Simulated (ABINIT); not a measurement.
# WN2 (P-6m2) in ABINIT: reference runs

Aim: a first look at WN2 with PBE, on the cell as given and on a disturbed one.

All numbers are computed with ABINIT 10.8.3 (patched build); they aren't measurements. Logs are shortened: lines on timing, memory, paths and dates and some standing lists are left out, and cuts for length are marked. The log counts tension as positive stress, the text compression.

## Step 1: The crystal as given

It takes space group P-6m2 (No. 187, hexagonal). Conventional cell: a = 2.916 Å, b = 2.916 Å, c = 3.901 Å, α = 90.00°, β = 90.00°, γ = 120.00°. Around W (site symmetry -6m2) lie 6 N at 2.09 Å. Around N (site symmetry 3m) lie 1 N at 1.42 Å.

The cell comes from a database or a generator and needn't be the stable form of this composition.

## Step 2: Single point, PBE

run.abi reads:

```
# Pseudopotentials
pp_dirpath "./"
pseudos "W.GGA_PBE-JTH.xml, N.GGA_PBE-JTH.xml"

# Structure
structure "poscar:POSCAR"
natom 3

# Plane-wave basis
ecut 707.496042 eV
pawecutdg 48.0

# k points
kptopt 1
ngkpt 10 10 7
nshiftk 1
shiftk 0.0 0.0 0.0

# Exchange and correlation
ixc 11

# Bands and occupations
nband 16
occopt 3
tsmear 0.05 eV

# SCF cycle
nstep 100
tolvrs 1.0e-9

# Output
iomode 3
prtwf 0
prtden 0
prteig 0
prtebands 0
enunit 2
```

POSCAR reads:

```
WN2
1.0
    2.9164117219      0.0000000000      0.0000000000
   -1.4582058609      2.5256866390      0.0000000000
    0.0000000000      0.0000000000      3.9011087300
W N
1 2
Direct
    0.6666666667      0.3333333333      0.5000000000  W
    0.0000000000      0.0000000000      0.1817509600  N
    0.0000000000      0.0000000000      0.8182490400  N
```

Potentials or basis: JTH PAW PBE v2.0.

Command:

```sh
> abinit run.abi > log 2>&1
```

run.abo:

```text
.Version 10.8.3 of ABINIT
 Symmetries : space group P-6 m 2 (#187); Bravais hP (primitive hexag.)
================================================================================
 Values of the parameters that define the memory need of the present run
     intxc =       0    ionmov =       0      iscf =      17    lmnmax =      18
     lnmax =       6     mgfft =      36  mpssoang =       3    mqgrid =    3001
     natom =       3  nloc_mem =       2    nspden =       1   nspinor =       1
    nsppol =       1      nsym =      12    n1xccc =       1    ntypat =       2
    occopt =       3   xclevel =       2
       mpw =        1241          nfft =       26244          nkpt =          56
 PAW method is used; the additional fine FFT grid is defined by:
   mgfftf=        48    nfftf =     62208
================================================================================
================================================================================

--------------------------------------------------------------------------------
------------- Echo of variables that govern the present computation ------------
--------------------------------------------------------------------------------
 -outvars: echo values of preprocessed input variables --------
            acell      1.0000000000E+00  1.0000000000E+00  1.0000000000E+00 Bohr
              amu      1.83850000E+02  1.40067400E+01
             ecut      2.60000000E+01 Hartree
           enunit           2
                       outvar_i_n : Printing only first  50 k-points.
              ixc          11
                       outvar_i_n : Printing only first  50 k-points.
         kptrlatt       10    0    0      0   10    0      0    0    7
          kptrlen      5.16041896E+01
            natom           3
            nband          16
            ngfft          27      27      36
          ngfftdg          36      36      48
             nkpt          56
            nstep         100
             nsym          12
           ntypat           2
                       prtocc : prtvol=0, do not print more k-points.
           occopt           3
        pawecutdg      4.80000000E+01 Hartree
         pawxcdev           0
           prtden           0
        prtebands           0
           prteig           0
            prtwf           0
            rprim      5.5112194248E+00  0.0000000000E+00  0.0000000000E+00
                      -2.7556097123E+00  4.7728560276E+00  0.0000000000E+00
                       0.0000000000E+00  0.0000000000E+00  7.3720270871E+00
          spgroup         187
           tolvrs      1.00000000E-09
           tsmear      1.83746611E-03 Hartree
            typat      1  2  2
           useylm           1
                       outvars : Printing only first  50 k-points.
           xangst      1.4582058611E+00  8.4189554625E-01  1.9505543650E+00
                       1.4582086798E-10 -8.4189655068E-11  7.0903025674E-01
                       1.4582086798E-10 -8.4189655068E-11  3.1920784733E+00
            xcart      2.7556097127E+00  1.5909520090E+00  3.6860135435E+00
                       2.7556150393E-10 -1.5909539071E-10  1.3398730002E+00
                       2.7556150393E-10 -1.5909539071E-10  6.0321540869E+00
             xred      6.6666666670E-01  3.3333333330E-01  5.0000000000E-01
                       3.3333410106E-11 -3.3333373099E-11  1.8175096000E-01
                       3.3333410106E-11 -3.3333373099E-11  8.1824904000E-01
            znucl       74.00000    7.00000

================================================================================

 chkinp: Checking input parameters for consistency.

================================================================================
== DATASET  1 ==================================================================

--- !DatasetInfo
iteration_state: {dtset: 1, }
dimensions: {natom: 3, nkpt: 56, mband: 16, nsppol: 1, nspinor: 1, nspden: 1, mpw: 1241, }
cutoff_energies: {ecut:  26.0, pawecutdg:  48.0, }
electrons: {nelect:   2.40000000E+01, charge:   0.00000000E+00, occopt:   3.00000000E+00, tsmear:   1.83746611E-03, }
meta: {optdriver: 0, ionmov: 0, optcell: 0, iscf: 17, paral_kgb: 0, }
...

 Exchange-correlation functional for the present dataset will be:
  GGA: Perdew-Burke-Ernzerhof functional - ixc=11
  J.P.Perdew, K.Burke, M.Ernzerhof, PRL 77, 3865 (1996)

 Real(R)+Recip(G) space primitive vectors, cartesian coordinates (Bohr,Bohr^-1):
 R(1)=  5.5112194  0.0000000  0.0000000  G(1)=  0.1814480  0.1047591  0.0000000
 R(2)= -2.7556097  4.7728560  0.0000000  G(2)=  0.0000000  0.2095182  0.0000000
 R(3)=  0.0000000  0.0000000  7.3720271  G(3)=  0.0000000  0.0000000  0.1356479
 Unit cell volume ucvol=  1.9391569E+02 bohr^3
 Angles (23,13,12)=  9.00000000E+01  9.00000000E+01  1.20000000E+02 degrees
[... 83 lines left out ...]
- [  0.00000000E+00,   0.00000000E+00,  -1.53007307E-04, ]
pressure_GPa:   4.1778E+00
xred      :
- [  6.6667E-01,   3.3333E-01,   5.0000E-01,  W]
- [  3.3333E-11,  -3.3333E-11,   1.8175E-01,  N]
- [  3.3333E-11,  -3.3333E-11,   8.1825E-01,  N]
cartesian_forces: # hartree/bohr
- [ -1.95430087E-28,  -1.12831613E-28,  -0.00000000E+00, ]
- [  1.95430087E-28,  -1.12831613E-28,  -3.14222652E-03, ]
- [  0.00000000E+00,   2.25663226E-28,   3.14222652E-03, ]
force_length_stats: {min:   2.25663226E-28, max:   3.14222652E-03, mean:   2.09481768E-03, }
...

 Integrated electronic density in atomic spheres:
 ------------------------------------------------
 Atom  Sphere_radius  Integrated_density
    1        2.41189         11.93995285
    2        1.20497          2.58087221
    3        1.20497          2.58087221

================================================================================

 ----iterations are completed or convergence reached----

 Mean square residual over all n,k,spin=   50.305E-08; max=  14.309E-05
 reduced coordinates (array xred) for    3 atoms
       0.666666666700      0.333333333300      0.500000000000
       0.000000000033     -0.000000000033      0.181750960000
       0.000000000033     -0.000000000033      0.818249040000
 rms dE/dt=  1.0920E-02; max dE/dt=  2.3165E-02; dE/dt below (all hartree)
    1       0.000000000000      0.000000000000      0.000000000000
    2       0.000000000000      0.000000000000      0.023164579018
    3       0.000000000000     -0.000000000000     -0.023164579018

 cartesian coordinates (angstrom) at end:
    1      1.45820586111249     0.84189554624914     1.95055436500000
    2      0.00000000014582    -0.00000000008419     0.70903025674188
    3      0.00000000014582    -0.00000000008419     3.19207847325812

 cartesian forces (hartree/bohr) at end:
    1     -0.00000000000000    -0.00000000000000    -0.00000000000000
    2      0.00000000000000    -0.00000000000000    -0.00314222651986
    3      0.00000000000000     0.00000000000000     0.00314222651986
 frms,max,avg= 1.4812598E-03 3.1422265E-03   0.000E+00  0.000E+00  0.000E+00 h/b

 cartesian forces (eV/Angstrom) at end:
    1     -0.00000000000000    -0.00000000000000    -0.00000000000000
    2      0.00000000000000    -0.00000000000000    -0.16157978423957
    3      0.00000000000000     0.00000000000000     0.16157978423957
 frms,max,avg= 7.6169441E-02 1.6157978E-01   0.000E+00  0.000E+00  0.000E+00 e/A
 length scales=  1.000000000000  1.000000000000  1.000000000000 bohr
              =  0.529177210544  0.529177210544  0.529177210544 angstroms
 Fermi (or HOMO) energy (hartree) =   0.37677   Average Vxc (hartree)=  -0.47300
 Eigenvalues (hartree) for nkpt=  56  k points:
 kpt#   1, nband= 16, wtk=  0.00143, kpt=  0.0000  0.0000  0.0000 (reduced coord)
  -2.39116   -1.07505   -1.06754   -1.06754   -0.40324   -0.08228   -0.05385    0.13472
   0.13472    0.28101    0.28101    0.31611    0.40804    0.40804    0.48841    0.51639
      occupation numbers for kpt#   1
   2.00000    2.00000    2.00000    2.00000    2.00000    2.00000    2.00000    2.00000
   2.00000    2.00000    2.00000    2.00000    0.00000    0.00000    0.00000    0.00000
 prteigrs : prtvol=0 or 1, do not print more k-points.

 Fermi (or HOMO) energy (eV) =  10.25237   Average Vxc (eV)= -12.87096
 Eigenvalues (   eV  ) for nkpt=  56  k points:
 kpt#   1, nband= 16, wtk=  0.00143, kpt=  0.0000  0.0000  0.0000 (reduced coord)
 -65.06682  -29.25365  -29.04934  -29.04934  -10.97259   -2.23899   -1.46546    3.66602
   3.66602    7.64659    7.64659    8.60193   11.10328   11.10328   13.29036   14.05174
 prteigrs : prtvol=0 or 1, do not print more k-points.

--- !EnergyTerms
iteration_state     : {dtset: 1, }
comment             : Components of total free energy in Hartree
kinetic             :  1.87193874597302E+01
hartree             :  1.54275757482734E+01
xc                  : -1.30843817273909E+01
Ewald energy        : -7.55102177739037E+01
psp_core            :  6.59162138790280E+00
local_psp           : -4.71015966323200E+01
PAW spherical_terms :  5.83590546476094E+00
internal            : -8.91217060729473E+01
'-kT*entropy'       : -4.51774526751428E-10
total_energy        : -8.91217060733991E+01
total_energy_eV     : -2.42512516686405E+03
...

--- !EnergyTermsDC
iteration_state     : {dtset: 1, }
comment             : '"Double-counting" decomposition of free energy'
band_energy         : -1.02231725481925E+01
Ewald energy        : -7.55102177739037E+01
psp_core            :  6.59162138790280E+00
xc_dc               : -1.78609923496497E+01
PAW spherical_terms :  7.88105302546265E+00
internal            : -8.91217082583805E+01
'-kT*entropy'       : -4.51774526751428E-10
total_energy_dc     : -8.91217082588322E+01
total_energy_dc_eV  : -2.42512522633272E+03
...

--- !EnergyTermsWithPAWCore
iteration_state     : {dtset: 1, }
comment             : 'Components of total free energy, including PAW core contributions'
Total energy        : -1.62524830585960E+04
Total energy DC     : -1.62524830607814E+04
Total energy (eV)   : -4.42252593963718E+05
Total energy DC (eV): -4.42252594023187E+05
...

 Cartesian components of stress tensor (hartree/bohr^3)
  sigma(1 1)= -1.36498271E-04  sigma(3 2)=  0.00000000E+00
  sigma(2 2)= -1.36498269E-04  sigma(3 1)=  0.00000000E+00
  sigma(3 3)= -1.53007307E-04  sigma(2 1)= -6.70225790E-13

-Cartesian components of stress tensor (GPa)         [Pressure=  4.1778E+00 GPa]
- sigma(1 1)= -4.01591778E+00  sigma(3 2)=  0.00000000E+00
- sigma(2 2)= -4.01591773E+00  sigma(3 1)=  0.00000000E+00
- sigma(3 3)= -4.50163038E+00  sigma(2 1)= -1.97187235E-08

== END DATASET(S) ==============================================================
================================================================================

 -outvars: echo values of variables after computation  --------
            acell      1.0000000000E+00  1.0000000000E+00  1.0000000000E+00 Bohr
           etotal     -8.9121708259E+01
            fcart     -1.9543008656E-28 -1.1283161308E-28 -0.0000000000E+00
                       1.9543008656E-28 -1.1283161309E-28 -3.1422265199E-03
                       0.0000000000E+00  2.2566322618E-28  3.1422265199E-03
            rprim      5.5112194248E+00  0.0000000000E+00  0.0000000000E+00
                      -2.7556097123E+00  4.7728560276E+00  0.0000000000E+00
                       0.0000000000E+00  0.0000000000E+00  7.3720270871E+00
           strten     -1.3649827078E-04 -1.3649826916E-04 -1.5300730655E-04
                       0.0000000000E+00  0.0000000000E+00 -6.7022579019E-13
           xangst      1.4582058611E+00  8.4189554625E-01  1.9505543650E+00
                       1.4582086798E-10 -8.4189655068E-11  7.0903025674E-01
                       1.4582086798E-10 -8.4189655068E-11  3.1920784733E+00
             xred      6.6666666670E-01  3.3333333330E-01  5.0000000000E-01
                       3.3333410106E-11 -3.3333373099E-11  1.8175096000E-01
                       3.3333410106E-11 -3.3333373099E-11  8.1824904000E-01
 Calculation completed.
```

It took 44 s on 1 thread of Intel Xeon Platinum 8488C (Sapphire Rapids), shared host; peak memory 0.14 GiB.

Results:

| Property | Result |
| --- | --- |
| Free energy | -2425.1252 eV |
| Pressure | 4.2 GPa |
| Largest force | 0.162 eV/Å |
| Band gap on the k mesh | 1.57 eV, direct |
| Valence electrons inside the program's atomic spheres | W 11.94; N 2.58 |

Forces on the atoms (eV/Å):
```
W    0.000  0.000  0.000
N    0.000  0.000 -0.162
N    0.000  0.000  0.162
```

Caveat: spin-orbit coupling is left out, which moves the levels of the heavy elements; an odd mesh through Γ misses points on the zone boundary, where band edges often lie.

## Step 3: Single point, PBE (atoms moved at random, drawn with an rms of 0.05 Å)

run.abi reads:

```
# Pseudopotentials
pp_dirpath "./"
pseudos "W.GGA_PBE-JTH.xml, N.GGA_PBE-JTH.xml"

# Structure
acell 2.9164117219 2.9164117218 3.90110873 Angstrom
rprim
     1.0000000000     0.0000000000     0.0000000000
    -0.5000000000     0.8660254038     0.0000000000
     0.0000000000     0.0000000000     1.0000000000
ntypat 2
znucl 74 7
natom 3
typat 1 2 2
xred
     0.6453770000     0.3334780000     0.4986270000
    -0.0013090000    -0.0051730000     0.1854070000
     0.0070770000     0.0174830000     0.8236930000
chkprim 0
chksymtnons 0
tolsym 1.0e-6

# Plane-wave basis
ecut 26.0
pawecutdg 48.0

# k points
kptopt 1
ngkpt 10 10 7
nshiftk 1
shiftk 0.0 0.0 0.0

# Exchange and correlation
ixc 11

# Bands and occupations
nband 16
occopt 3
tsmear 0.05 eV

# SCF cycle
nstep 100
tolvrs 1.0e-9

# Output
iomode 3
prtwf 0
prteig 0
prtebands 0
prtden 1
prtvha 1
prtvclmb 1
prtpot 1
```

Potentials or basis: JTH PAW PBE v2.0.

Command:

```sh
> abinit run.abi > log 2>&1
```

run.abo:

```text
.Version 10.8.3 of ABINIT
 Symmetries : space group P1 (#  1); Bravais aP (primitive triclinic)
================================================================================
 Values of the parameters that define the memory need of the present run
     intxc =       0    ionmov =       0      iscf =      17    lmnmax =      18
     lnmax =       6     mgfft =      36  mpssoang =       3    mqgrid =    3001
     natom =       3  nloc_mem =       2    nspden =       1   nspinor =       1
    nsppol =       1      nsym =       1    n1xccc =       1    ntypat =       2
    occopt =       3   xclevel =       2
       mpw =        1241          nfft =       26244          nkpt =         352
 PAW method is used; the additional fine FFT grid is defined by:
   mgfftf=        48    nfftf =     62208
================================================================================
================================================================================

[... 273 lines left out ...]
================================================================================

 -outvars: echo values of variables after computation  --------
            acell      5.5112194248E+00  5.5112194246E+00  7.3720270871E+00 Bohr
           etotal     -8.9118619467E+01
            fcart      3.3169440898E-02  7.5680158755E-03  2.1618592517E-02
                      -1.8055667060E-02  6.7662170660E-03 -1.2386121564E-02
                      -1.5113773837E-02 -1.4334232941E-02 -9.2324709534E-03
            rprim      1.0000000000E+00  0.0000000000E+00  0.0000000000E+00
                      -5.0000000000E-01  8.6602540380E-01  0.0000000000E+00
                       0.0000000000E+00  0.0000000000E+00  1.0000000000E+00
           strten     -1.5960299077E-04 -1.4166893367E-04 -2.0693569543E-04
                       9.7041208603E-05 -1.4092217088E-05 -6.4474555937E-05
           xangst      1.3959054738E+00  8.4226092901E-01  1.9451981427E+00
                       3.7257159745E-03 -1.3065376984E-02  7.2329286630E-01
                      -4.8543673102E-03  4.4156579510E-02  3.2133159531E+00
             xred      6.4537700000E-01  3.3347800000E-01  4.9862700000E-01
                      -1.3090000000E-03 -5.1730000000E-03  1.8540700000E-01
                       7.0770000000E-03  1.7483000000E-02  8.2369300000E-01
 Calculation completed.
```

Run time: 4.1 min. Hardware: 1 thread of Intel Xeon Platinum 8488C (Sapphire Rapids), shared host; peak memory 0.33 GiB.

What came out:

| Item | Value |
| --- | --- |
| Free energy | -2425.0412 eV |
| Pressure | 5.0 GPa |
| Largest force | 2.073 eV/Å |
| Band gap on the k mesh | 1.18 eV, indirect (least direct gap 1.36 eV) |
| Valence electrons inside the program's atomic spheres | W 11.93; N 2.58 |

Forces in eV/Å, atoms in the order of the input:
```
W    1.706  0.389  1.112
N   -0.928  0.348 -0.637
N   -0.777 -0.737 -0.475
```

Stress tensor (GPa, compression positive):
```
 4.70  1.90  0.41
 1.90  4.17 -2.86
 0.41 -2.86  6.09
```

Levels at points of the mesh, in eV from the valence-band top:
| k point | band 10 | band 11 | band 12 | band 13 | band 14 | band 15 |
| --- | --- | --- | --- | --- | --- | --- |
| (0.00, 0.00, 0.00) | -2.36 | -1.59 | -0.97 | 1.18 | 1.56 | 3.63 |
| (0.50, 0.00, 0.00) | -3.61 | -2.81 | -2.29 | 3.24 | 3.47 | 5.58 |
| (0.00, 0.50, 0.00) | -3.78 | -3.04 | -2.04 | 3.24 | 3.58 | 5.38 |
| (0.50, 0.50, 0.00) | -3.90 | -3.14 | -1.94 | 3.29 | 3.58 | 5.34 |

Caveat: spin-orbit coupling is left out, which moves the levels of the heavy elements; an odd mesh through Γ misses points on the zone boundary, where band edges often lie.

(Part 1 of 2 ends here.)
